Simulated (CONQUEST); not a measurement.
**TlCl under changes of volume**

One of the cells (28.179 Å³/atom); the others are scaled copies at fixed shape and fractional positions:

```
Tl Cl
1.0
     3.83400    0.00000    0.00000
     0.00000    3.83400    0.00000
     0.00000    0.00000    3.83400
Tl Cl
1 1
Direct
  0.00000 0.00000 0.00000
  0.50000 0.50000 0.50000
```

| Item | Value |
| --- | --- |
| Program | CONQUEST 1.3 |
| Functional | PBE |
| Potentials or basis | PseudoDojo NC PBE, DZP, grid of 36 × 36 × 36 points |
| k mesh | 7 × 7 × 7 |
| Occupations | fermi-dirac, width 0.05 eV |
| Spin | no spin polarisation |

```csv
volume (Å³/atom),energy over the lowest point (meV/atom),pressure (GPa),gap on the mesh (eV)
26.488,25.72,3.2,2.54
27.052,16.11,2.3,2.56
27.615,9.00,1.9,2.59
28.179,?,?,?
28.743,0.52,0.4,2.64
29.306,0.00,-0.1,2.66
29.870,0.36,-0.1,2.68
```

Q: What does the run at 28.179 Å³/atom give?

A: Energy over the lowest point 3.33 meV/atom; pressure 1.2 GPa; gap on the mesh 2.61 eV.

Worked out: A Birch-Murnaghan fit of order 3 (a polynomial in V^(-2/3)) to the other rows has its minimum at 29.35 Å³/atom with B0 = V·E''(V) = 27 GPa (rough, since the energies scatter). It gives 3.81 meV/atom at 28.179 Å³/atom, against the run's 3.33, and -dE/dV = 1.1 GPa, against 1.2. A straight line through the other rows of the gap, of slope 1.2 eV per unit of ln V (its deformation potential), gives 2.61 eV, against the run's 2.61.

Energies are extrapolated to zero smearing.

Caveats: spin-orbit coupling is left out, which as a rule narrows the gap of such compounds by several tenths of an eV; an odd mesh through Γ misses points on the zone boundary, where band edges often lie; the basis of atomic orbitals isn't converged, which shifts pressures, moduli and gaps.

Run times: 7 timed runs behind this (PBE equation of state) needed 50 to 60 s of wall time each (median 57 s), on one thread of AMD EPYC 7R43 (Zen 3). Launch command: `Conquest`. The hosts were shared with other jobs, which can slow a run.
